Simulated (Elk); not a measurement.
# Eigenvalues along a path: LuSe

```
cell (Å)
  0.0000 2.7880 2.7880
  2.7880 0.0000 2.7880
  2.7880 2.7880 0.0000
atom  nuclear charge  fractional position
  1  71.00  0.0000 0.0000 0.0000
  2  34.00  0.5000 0.5000 0.5000
```

The cell is entry 1538176 of the Crystallography Open Database, unrelaxed.

All numbers are LDA results (scalar-relativistic) from Elk 11.2.3 (with local patches), with a Γ-centred 10×10×10 k mesh, Fermi–Dirac smearing of 0.054 eV, R·Kmax = 7.5, lmax = 8, sphere radii Lu 2.69, Se 2.31 bohr, no spin polarisation. Methods: all-electron APW+lo with Dirac cores.

Spin–orbit coupling is left out of the bands (the Dirac cores keep it), which matters for the heavy atoms. Elk's basis wasn't converged run by run.

Path points, in fractions of the reciprocal vectors: Γ (0.000, 0.000, 0.000), X (0.500, 0.000, 0.500), U (0.625, 0.250, 0.625), K (0.375, 0.375, 0.750), L (0.500, 0.500, 0.500), W (0.500, 0.250, 0.750). The distance column jumps between branches of the path. Levels in eV from the Fermi level; bands 10 to 26, counted from the lowest band of the run. The gap is zero.

```
# k(1/Å) point b10 b11 b12 b13 b14 b15 b16 b17 b18 b19 b20 b21 b22 b23 b24 b25 b26
0.000 Γ -15.92 -6.32 -6.32 -6.32 -6.18 -6.15 -6.15 -6.15 -2.95 -2.95 -2.95 -0.28 -0.28 -0.28 0.16 0.62 0.62
0.107 - -15.88 -6.32 -6.32 -6.32 -6.18 -6.15 -6.15 -6.15 -3.31 -3.02 -3.02 -0.36 -0.13 -0.13 0.32 0.64 0.99
0.215 - -15.79 -6.34 -6.31 -6.31 -6.18 -6.15 -6.15 -6.15 -4.05 -3.21 -3.21 -0.56 0.28 0.28 0.47 0.71 2.05
0.322 - -15.66 -6.36 -6.31 -6.31 -6.18 -6.15 -6.15 -6.15 -4.79 -3.43 -3.43 -0.84 0.65 0.82 0.85 0.85 3.40
0.429 - -15.50 -6.40 -6.30 -6.30 -6.17 -6.16 -6.16 -6.16 -5.39 -3.63 -3.63 -1.16 0.88 0.97 1.50 1.50 4.83
0.537 - -15.34 -6.46 -6.29 -6.29 -6.17 -6.16 -6.16 -6.16 -5.79 -3.79 -3.79 -1.47 1.13 1.15 2.18 2.18 6.15
0.644 - -15.20 -6.51 -6.29 -6.29 -6.17 -6.17 -6.17 -6.16 -6.01 -3.90 -3.90 -1.77 1.34 1.38 2.80 2.80 5.93
0.751 - -15.11 -6.49 -6.29 -6.29 -6.17 -6.17 -6.17 -6.16 -6.11 -3.98 -3.98 -2.01 1.52 1.55 3.27 3.27 4.93
0.859 - -15.06 -6.37 -6.29 -6.29 -6.18 -6.17 -6.17 -6.16 -6.15 -4.02 -4.02 -2.21 1.52 1.69 3.54 3.54 4.29
0.966 - -15.03 -6.29 -6.29 -6.20 -6.18 -6.18 -6.17 -6.17 -6.15 -4.04 -4.04 -2.34 1.27 1.81 3.64 3.64 4.07
1.073 - -15.03 -6.29 -6.29 -6.19 -6.18 -6.17 -6.17 -6.14 -6.08 -4.05 -4.05 -2.41 1.04 1.88 3.67 3.67 4.07
1.127 X -15.03 -6.29 -6.29 -6.19 -6.18 -6.17 -6.17 -6.14 -6.07 -4.05 -4.05 -2.42 1.01 1.89 3.68 3.68 4.07
1.177 - -15.02 -6.29 -6.29 -6.19 -6.18 -6.17 -6.17 -6.14 -6.06 -4.12 -4.07 -2.36 1.05 1.92 3.66 3.67 4.07
1.276 - -14.99 -6.30 -6.29 -6.20 -6.18 -6.17 -6.17 -6.15 -6.03 -4.53 -4.17 -2.02 1.35 2.16 3.57 3.59 4.06
1.376 - -14.94 -6.32 -6.28 -6.20 -6.18 -6.17 -6.17 -6.15 -5.98 -5.07 -4.34 -1.55 1.83 2.60 3.39 3.44 4.08
1.475 - -14.87 -6.37 -6.26 -6.21 -6.18 -6.17 -6.17 -6.15 -5.89 -5.59 -4.54 -1.00 2.28 3.13 3.21 3.21 4.25
1.525 U -14.84 -6.42 -6.25 -6.21 -6.18 -6.17 -6.17 -6.15 -5.83 -5.80 -4.65 -0.69 2.42 2.97 3.07 3.57 4.43
2.215 K -14.84 -6.42 -6.25 -6.21 -6.18 -6.17 -6.17 -6.15 -5.83 -5.80 -4.65 -0.69 2.42 2.97 3.07 3.57 4.43
2.324 - -14.78 -6.63 -6.23 -6.22 -6.18 -6.17 -6.17 -6.15 -6.06 -5.68 -4.84 0.05 2.47 2.59 2.71 4.43 4.90
2.433 - -14.76 -6.89 -6.24 -6.21 -6.18 -6.17 -6.17 -6.15 -6.12 -5.49 -4.98 0.88 2.17 2.30 2.31 4.95 5.38
2.541 - -14.79 -7.01 -6.25 -6.20 -6.18 -6.17 -6.17 -6.16 -6.11 -5.25 -5.04 1.73 1.77 1.87 2.08 4.36 6.34
2.650 - -14.90 -6.97 -6.26 -6.21 -6.18 -6.17 -6.16 -6.16 -6.07 -4.99 -4.97 1.31 1.45 1.74 2.61 3.70 6.55
2.759 - -15.05 -6.80 -6.27 -6.23 -6.18 -6.17 -6.17 -6.16 -5.97 -4.84 -4.65 0.92 1.05 1.45 2.40 3.93 5.50
2.867 - -15.25 -6.59 -6.29 -6.26 -6.17 -6.17 -6.16 -6.15 -5.74 -4.59 -4.30 0.57 0.69 1.17 1.71 4.11 4.38
2.976 - -15.45 -6.45 -6.30 -6.28 -6.18 -6.17 -6.16 -6.15 -5.29 -4.25 -3.93 0.27 0.37 0.89 1.10 3.30 3.49
3.084 - -15.64 -6.38 -6.31 -6.30 -6.18 -6.16 -6.15 -6.15 -4.66 -3.86 -3.57 0.03 0.11 0.48 0.79 2.31 2.50
3.193 - -15.79 -6.34 -6.31 -6.31 -6.18 -6.15 -6.15 -6.15 -3.94 -3.45 -3.25 -0.14 -0.10 0.10 0.61 1.47 1.49
3.302 - -15.88 -6.32 -6.32 -6.32 -6.18 -6.15 -6.15 -6.15 -3.27 -3.09 -3.03 -0.25 -0.23 -0.16 0.39 0.76 0.85
3.410 Γ -15.92 -6.32 -6.32 -6.32 -6.18 -6.15 -6.15 -6.15 -2.95 -2.95 -2.95 -0.28 -0.28 -0.28 0.16 0.62 0.62
3.513 - -15.89 -6.32 -6.32 -6.32 -6.18 -6.15 -6.15 -6.15 -3.22 -3.06 -3.06 -0.23 -0.22 -0.22 0.42 0.77 0.77
3.616 - -15.80 -6.34 -6.31 -6.31 -6.18 -6.15 -6.15 -6.15 -3.83 -3.34 -3.34 -0.19 -0.05 -0.05 1.09 1.19 1.19
3.719 - -15.66 -6.37 -6.30 -6.30 -6.18 -6.16 -6.16 -6.14 -4.53 -3.70 -3.70 -0.14 0.20 0.20 1.80 1.80 1.93
3.821 - -15.49 -6.44 -6.29 -6.29 -6.18 -6.16 -6.16 -6.15 -5.19 -4.06 -4.06 -0.04 0.53 0.53 2.53 2.53 2.79
3.924 - -15.28 -6.61 -6.27 -6.27 -6.17 -6.17 -6.17 -6.15 -5.71 -4.40 -4.40 0.13 0.92 0.92 3.32 3.32 3.53
4.027 - -15.07 -6.92 -6.24 -6.24 -6.17 -6.17 -6.17 -6.15 -5.99 -4.69 -4.69 0.38 1.36 1.36 3.90 4.13 4.13
4.129 - -14.88 -7.30 -6.22 -6.22 -6.18 -6.18 -6.17 -6.15 -6.10 -4.93 -4.93 0.72 1.84 1.84 3.69 4.87 4.87
4.232 - -14.72 -7.60 -6.20 -6.20 -6.18 -6.18 -6.18 -6.15 -6.13 -5.09 -5.09 1.13 2.28 2.28 3.14 5.42 5.42
4.335 - -14.64 -7.76 -6.19 -6.19 -6.18 -6.17 -6.17 -6.15 -6.14 -5.18 -5.18 1.54 2.57 2.57 2.62 5.58 5.58
4.386 L -14.63 -7.78 -6.19 -6.19 -6.19 -6.17 -6.17 -6.15 -6.14 -5.19 -5.19 1.63 2.51 2.61 2.61 5.59 5.59
4.439 - -14.63 -7.77 -6.19 -6.19 -6.19 -6.17 -6.17 -6.15 -6.14 -5.19 -5.19 1.61 2.48 2.61 2.66 5.56 5.57
4.546 - -14.65 -7.66 -6.19 -6.18 -6.18 -6.17 -6.17 -6.15 -6.14 -5.23 -5.15 1.47 2.22 2.67 2.94 5.29 5.43
4.652 - -14.68 -7.47 -6.19 -6.18 -6.18 -6.18 -6.17 -6.16 -6.15 -5.29 -5.09 1.31 1.80 2.78 3.35 4.77 5.25
4.758 - -14.71 -7.19 -6.20 -6.20 -6.18 -6.17 -6.17 -6.16 -6.15 -5.36 -5.04 1.17 1.37 2.91 3.69 4.11 5.24
4.864 - -14.75 -6.87 -6.22 -6.22 -6.18 -6.17 -6.17 -6.15 -6.13 -5.43 -5.03 1.03 1.07 2.90 3.57 3.74 5.62
4.971 - -14.79 -6.57 -6.23 -6.23 -6.18 -6.17 -6.17 -6.15 -6.05 -5.48 -5.10 0.86 1.00 2.41 3.54 3.61 6.26
5.077 - -14.81 -6.40 -6.24 -6.24 -6.18 -6.17 -6.16 -6.15 -5.83 -5.52 -5.27 0.87 0.96 1.87 3.48 3.64 6.89
5.183 W -14.82 -6.36 -6.25 -6.25 -6.18 -6.18 -6.17 -6.15 -5.54 -5.53 -5.53 0.95 0.95 1.60 3.43 3.69 7.20
5.286 - -14.83 -6.35 -6.26 -6.23 -6.18 -6.17 -6.17 -6.14 -5.72 -5.45 -5.30 0.14 1.58 1.75 3.43 3.69 5.94
5.388 - -14.88 -6.33 -6.27 -6.22 -6.18 -6.17 -6.17 -6.15 -5.86 -5.19 -5.01 -0.64 1.53 2.48 3.34 3.69 4.78
5.490 - -14.94 -6.31 -6.28 -6.20 -6.18 -6.17 -6.17 -6.15 -5.97 -4.81 -4.69 -1.36 1.43 2.89 3.07 3.68 4.17
5.593 - -14.99 -6.30 -6.29 -6.20 -6.18 -6.17 -6.17 -6.15 -6.03 -4.39 -4.36 -1.96 1.27 2.24 3.46 3.68 4.06
5.695 - -15.02 -6.29 -6.29 -6.19 -6.18 -6.17 -6.17 -6.14 -6.06 -4.10 -4.10 -2.36 1.05 1.92 3.65 3.68 4.07
5.747 X -15.03 -6.29 -6.29 -6.19 -6.18 -6.17 -6.17 -6.14 -6.07 -4.05 -4.05 -2.42 1.01 1.89 3.68 3.68 4.07
```

Timing: the Elk run behind this (2 atoms in its input) took 33 s of wall time on one thread of Arm Neoverse V1. Launch command: `OMP_NUM_THREADS=1 elk`. The host was shared, so the time is rough.
